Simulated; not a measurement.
Input, command and steps of a relaxation.

```yaml
crystal:
  lattice:
    - [5.0034963964, 0.0, 0.0]
    - [0.0, 4.8808616808, 0.0]
    - [0.0, 0.0, 4.8808616808]
  atoms:
    - { symbol: Cs, position: [0.5, 0.5, 0.5] }
    - { symbol: Pb, position: [0.0, 0.0, 0.0] }
    - { symbol: F, position: [0.5, 0.0, 0.0] }
    - { symbol: F, position: [0.0, 0.5, 0.0] }
    - { symbol: F, position: [0.0, 0.0, 0.5] }
basis:
  ecutwfc: 420
kpoints:
  mp_grid: { grid: [6, 6, 6] }
hamiltonian:
  xc: pbe
scf:
  occupations: { method: gaussian, width: 0.02 }
output:
  forces: true
  stress: true
  eigenvalues: true
relax:
  adjacent_minimum: "off"
  f_tol: 0.008
  max_steps: 40
  cell: { stress_tol: 0.015, fix: [a, angles] }
```

```bash
dft run input.yaml --threads 1 --pin off --max-ram 2560MiB --backend cpu --events-out ev --progress --plain --runs-dir out
```

All numbers below come from an electronic-structure code, DFT PBE, scalar-relativistic, plane waves, PAW.

Of 4 frames 4 are shown, positions in Å and forces in eV/Å; the SCF threshold varies from step to step. Steps run on the plane waves of an earlier cell, with a Pulay correction in the pressure. The basis is chosen afresh for the last frame, the zero of the energies, and at times for earlier ones too; energy and pressure step there, also at an unchanged geometry.

```xyz
5
Lattice="5.0035 0.0000 0.0000 0.0000 4.8809 0.0000 0.0000 0.0000 4.8809" Properties=species:S:1:pos:R:3:forces:R:3 pbc="T T T" step=1 free_energy_over_end_meV_per_atom=0.03 pressure_GPa=-0.31
Cs    2.5017    2.4404    2.4404    0.0000    0.0000    0.0000
Pb    0.0000    0.0000    0.0000    0.0000    0.0000    0.0000
F     2.5017    0.0000    0.0000    0.0000    0.0000    0.0000
F     0.0000    2.4404    0.0000    0.0000    0.0000    0.0000
F     0.0000    0.0000    2.4404    0.0000    0.0000    0.0000
5
Lattice="5.0035 0.0000 0.0000 0.0000 4.8885 0.0000 0.0000 0.0000 4.8885" Properties=species:S:1:pos:R:3:forces:R:3 pbc="T T T" step=2 free_energy_over_end_meV_per_atom=0.14 pressure_GPa=-0.45
Cs    2.5017    2.4442    2.4442    0.0000    0.0000    0.0000
Pb    0.0000    0.0000    0.0000    0.0000    0.0000    0.0000
F     2.5017    0.0000    0.0000    0.0000    0.0000    0.0000
F     0.0000    2.4442    0.0000    0.0000    0.0000    0.0000
F     0.0000    0.0000    2.4442    0.0000    0.0000    0.0000
5
Lattice="5.0035 0.0000 0.0000 0.0000 4.8873 0.0000 0.0000 0.0000 4.8873" Properties=species:S:1:pos:R:3:forces:R:3 pbc="T T T" step=3 free_energy_over_end_meV_per_atom=0.12 pressure_GPa=-0.43
Cs    2.5017    2.4437    2.4437    0.0000    0.0000    0.0000
Pb    0.0000    0.0000    0.0000    0.0000    0.0000    0.0000
F     2.5017    0.0000    0.0000    0.0000    0.0000    0.0000
F     0.0000    2.4437    0.0000    0.0000    0.0000    0.0000
F     0.0000    0.0000    2.4437    0.0000    0.0000    0.0000
5
Lattice="5.0035 0.0000 0.0000 0.0000 4.8873 0.0000 0.0000 0.0000 4.8873" Properties=species:S:1:pos:R:3:forces:R:3 pbc="T T T" step=4 free_energy_over_end_meV_per_atom=0.00 pressure_GPa=-0.42
Cs    2.5017    2.4437    2.4437    0.0000    0.0000    0.0000
Pb    0.0000    0.0000    0.0000    0.0000    0.0000    0.0000
F     2.5017    0.0000    0.0000    0.0000    0.0000    0.0000
F     0.0000    2.4437    0.0000    0.0000    0.0000    0.0000
F     0.0000    0.0000    2.4437    0.0000    0.0000    0.0000
```

The run took 31 s on 1 thread of Intel(R) Xeon(R) Platinum 8488C (Sapphire Rapids), with other jobs on the host, peak memory 0.51 GiB.

Spin–orbit coupling is left out, which can shift energies with elements as heavy as these.